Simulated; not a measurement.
The system is MnSe.

```
Se Mn
1.0
     0.00000    2.73429    2.73429
     2.73429    0.00000    2.73429
     2.73429    2.73429    0.00000
Se Mn
1 1
Direct
  0.50000 0.50000 0.50000
  0.00000 0.00000 0.00000
```

The cell is a database's computed one.

```yaml
Program: an electronic-structure code
Task: relaxation of cell and atoms
Functional: RPBE
Dispersion: D4
Potentials_or_basis: all-electron LAPW, scalar-relativistic
Basis_error_allowed: 0.001 eV/atom
k_mesh: 8 × 8 × 8
Occupations: fermi-dirac, width 0.05 eV
Spin: collinear spin, ferromagnetic start
Starting_moments: "[0.0, 4.0] μB"
```

At the start: volume 20.44 Å³/atom.

**Question.** How do energy, volume and symmetry change on relaxing?

**Answer.** Over 5 steps the energy falls by 43.0 meV/atom and the volume is 18.41 Å³/atom (-10.0 %); space group Fm-3m (No. 225, to 0.05 Å); moment 4.61 μB per cell.

The path:
```
step  energy change (eV)  largest force (eV/Å)  volume (Å³)
   1              0.0000                0.0000        40.89
   2             -0.0842                0.0000        36.26
   3             -0.0859                0.0000        36.86
   4             -0.0859                0.0000        36.81
   5             -0.0859                0.0000        36.81
```

Final structure:
```xyz
2
Lattice="0.0000 2.6403 2.6403 2.6403 0.0000 2.6403 2.6403 2.6403 0.0000" Properties=species:S:1:pos:R:3 pbc="T T T"
Se    2.6403    2.6403    2.6403
Mn    0.0000    0.0000    0.0000
```

Caveat: a cell with one magnetic atom can't hold antiferromagnetic order, which such compounds often take.

Timing: a run of the RPBE+D4 cell relaxation behind this (2 atoms in its input) took 37 s (wall time) on 2 threads of Arm Neoverse V1, with a peak memory of 0.41 GiB. The command was `dft run input.yaml --threads 2 --pin off --max-ram 6144MiB --backend cpu --events-out ev --progress --plain --runs-dir out`. The host was shared with other jobs. The program was a development build.
